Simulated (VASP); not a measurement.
CsI in VASP 6.6.1, single-point calculation

INCAR

```
PREC = Accurate
NSW = 0
GGA = PE
SIGMA = 5
LWAVE = .FALSE.
EDIFF = 1E-7
NBANDS = 15
LCHARG = .FALSE.
ENCUT = 520
LASPH = .TRUE.
NELM = 76
ISIF = 2
LREAL = .FALSE.
ISMEAR = 1
IBRION = -1
```

KPOINTS

```
KPOINTS created by Atomic Simulation Environment
0
Gamma
6 6 6
0 0 0
```

POSCAR

```
Cs I
 1.0000000000000000
     4.3481872847999998    0.0000000000000000    0.0000000000000000
     0.0000000000000000    4.3481872847999998    0.0000000000000000
     0.0000000000000000    0.0000000000000000    4.3481872847999998
 Cs  I
   1   1
Cartesian
  0.0000000000000000  0.0000000000000000  0.0000000000000000
  2.1740936423999995  2.1740936423999995  2.1740936423999995
```

The recommended PBE PAW datasets give the neutral cell 16 valence electrons.

Command

```
mpirun -np 1 vasp_std
```

OSZICAR

```
N       E                     dE             d eps       ncg     rms          rms(c)
DAV:   1     0.849053641157E+02    0.84905E+02   -0.63364E+03   600   0.895E+02
DAV:   2     0.341208342787E+01   -0.81493E+02   -0.76538E+02   852   0.143E+02
DAV:   3    -0.295428911065E+01   -0.63664E+01   -0.63461E+01   761   0.443E+01
DAV:   4    -0.301771146926E+01   -0.63422E-01   -0.63713E-01   779   0.575E+00
DAV:   5    -0.301745857280E+01    0.25290E-03    0.24508E-03   789   0.629E-01    0.195E+00
DAV:   6    -0.299747185868E+01    0.19987E-01   -0.18533E-02   747   0.777E-01    0.131E+00
DAV:   7    -0.299691182751E+01    0.56003E-03   -0.19986E-02   754   0.753E-01    0.383E-01
DAV:   8    -0.299736712846E+01   -0.45530E-03   -0.21288E-03   684   0.263E-01    0.650E-02
DAV:   9    -0.299733740247E+01    0.29726E-04    0.71065E-04   803   0.893E-02    0.261E-02
DAV:  10    -0.299724336751E+01    0.94035E-04    0.83640E-04   762   0.196E-02    0.112E-02
...
DAV:  59    -0.299713514705E+01    0.14449E-06    0.14494E-06   321  -0.136E-05    0.112E-03
DAV:  60    -0.299713500902E+01    0.13803E-06    0.13797E-06   321  -0.133E-05    0.114E-03
DAV:  61    -0.299713488273E+01    0.12629E-06    0.12864E-06   321   0.870E-06    0.113E-03
DAV:  62    -0.299713476068E+01    0.12205E-06    0.12149E-06   321  -0.219E-06    0.115E-03
DAV:  63    -0.299713464543E+01    0.11526E-06    0.11450E-06   321  -0.415E-06    0.116E-03
DAV:  64    -0.299713453564E+01    0.10978E-06    0.10789E-06   321   0.158E-05    0.118E-03
DAV:  65    -0.299713443264E+01    0.10300E-06    0.10160E-06   321   0.500E-06    0.119E-03
DAV:  66    -0.299713433094E+01    0.10170E-06    0.95996E-07   321   0.689E-05    0.122E-03
DAV:  67    -0.299713424045E+01    0.90492E-07    0.90919E-07   321   0.533E-06
   1 F= -.29971342E+01 E0= -.38451093E+01  d E =0.254393E+01
```

Standard output (part)

```
POSCAR found type information on POSCAR CsI
 POSCAR found :  2 types and       2 ions
 LDA part: xc-table for (Slater+PW92), standard interpolation
 POSCAR, INCAR and KPOINTS ok, starting setup
 WAVECAR not read
 entering main loop
|     Your highest band is occupied at some k-points! Unless you are          |
|     performing a calculation for an insulator or semiconductor, without     |
|     unoccupied bands, you have included TOO FEW BANDS!! Please increase     |
|     the parameter NBANDS in file INCAR to ensure that the highest band      |
|     is unoccupied at all k-points. It is always recommended to include      |
|     a few unoccupied bands to accelerate the convergence of                 |
|     molecular-dynamics runs (even for insulators or semiconductors),        |
|     since the presence of unoccupied bands improves wavefunction            |
|     prediction and helps to suppress 'band-crossings'.                      |
```

From OUTCAR

```
k-points           NKPTS =     20   k-points in BZ     NKDIM =     20   number of bands    NBANDS=     15

   NELECT =      16.0000    total number of electrons

   dimension x,y,z NGX =    32 NGY =   32 NGZ =   32
   dimension x,y,z NGXF=    64 NGYF=   64 NGZF=   64

  energy-cutoff  :      520.00
  volume of cell :       82.21
      direct lattice vectors                 reciprocal lattice vectors
     4.348187285  0.000000000  0.000000000     0.229980894  0.000000000  0.000000000
     0.000000000  4.348187285  0.000000000     0.000000000  0.229980894  0.000000000
     0.000000000  0.000000000  4.348187285     0.000000000  0.000000000  0.229980894

 k-points in reciprocal lattice and weights: KPOINTS created by Atomic Simulation Env
   0.00000000  0.00000000  0.00000000       0.005
   0.16666667  0.00000000  0.00000000       0.028
   0.33333333  0.00000000  0.00000000       0.028
   0.50000000  0.00000000  0.00000000       0.014
   0.16666667  0.16666667  0.00000000       0.056
   0.33333333  0.16666667  0.00000000       0.111
   0.50000000  0.16666667  0.00000000       0.056
   0.33333333  0.33333333  0.00000000       0.056
   ...

 E-fermi :   4.2490

 k-point     1 :       0.0000    0.0000    0.0000
  band No.  band energies     occupation
      1     -18.1750      2.00000
      2      -9.5126      2.00070
      3      -4.8920      2.02674
      4      -4.8920      2.02674
      5      -4.8920      2.02674
      6       1.4332      1.80561
      7       1.4332      1.80561
      8       1.4332      1.80561
      9       5.6562      0.54394
     10       5.6562      0.54394
     11       6.1295      0.41062
     12       9.9229     -0.06810
     13       9.9229     -0.06810
     14       9.9229     -0.06810
     15      12.3507     -0.04426

 k-point     2 :       0.1667    0.0000    0.0000
  band No.  band energies     occupation
      1     -18.1621      2.00000
      2      -9.5222      2.00069
      3      -4.9500      2.02590
      4      -4.8609      2.02720
      5      -4.8609      2.02720
      6       0.8483      1.90550
      7       1.3627      1.81911
      8       1.3627      1.81911
      9       5.8486      0.48803
     10       6.3263      0.35961
     11       6.8831      0.23106
     12       9.8217     -0.06659
     13       9.8217     -0.06659
     14      10.0778     -0.06975
     15      10.9245     -0.06770

 k-point     3 :       0.3333    0.0000    0.0000
  band No.  band energies     occupation
      1     -18.1362      2.00000
      2      -9.5459      2.00067
      3      -5.0362      2.02467
      4      -4.7969      2.02816
      5      -4.7969      2.02816
      6      -0.0346      2.00634
      7       1.2170      1.84574
      8       1.2170      1.84574
      9       6.3924      0.34311
     10       7.8205      0.07047
     11       8.3317      0.01168
     12       9.2454     -0.05010
     13       9.8987     -0.06777
     14       9.8987     -0.06777
     15      10.4815     -0.07077

 ...

  Total        1.3512614      1.3512614      1.3512614      0.0000000     -0.0000000      0.0000000
  in kB       26.3345088     26.3345088     26.3345088      0.0000000     -0.0000000      0.0000000
  external PRESSURE =      26.3345088 kB  Pullay stress =       0.0000000 kB

 POSITION                                       TOTAL-FORCE (eV/Angst)
 -----------------------------------------------------------------------------------
      0.00000      0.00000      0.00000         0.000000      0.000000      0.000000
      2.17409      2.17409      2.17409         0.000000      0.000000      0.000000
 -----------------------------------------------------------------------------------
    total drift:                                0.000000      0.000000     -0.000000

  FREE ENERGIE OF THE ION-ELECTRON SYSTEM (eV)
  ---------------------------------------------------
  free  energy   TOTEN  =        -2.9971342404 eV

  energy  without entropy=       -5.5410593263  energy(sigma->0) =       -3.84510927
```

It converged. Results: gap between bands v and c on the k mesh 4.20 eV; least direct gap on the k mesh 4.22 eV; pressure 2.6 GPa. Band v is the last that the valence electrons fill when counted band by band, and c is the next.

These settings aren't sound, so the numbers aren't properties of the crystal.

The fault: smearing far too wide.

On sound settings PBE gives a gap of 3.90 eV on its mesh and a pressure of 3.7 GPa for the intended cell. This run's energy (σ→0) differs from it by 708 meV an atom.

The run took about 74 s on one core of a shared host (Intel Xeon Platinum 8488C) and held 0.19 GiB at most.
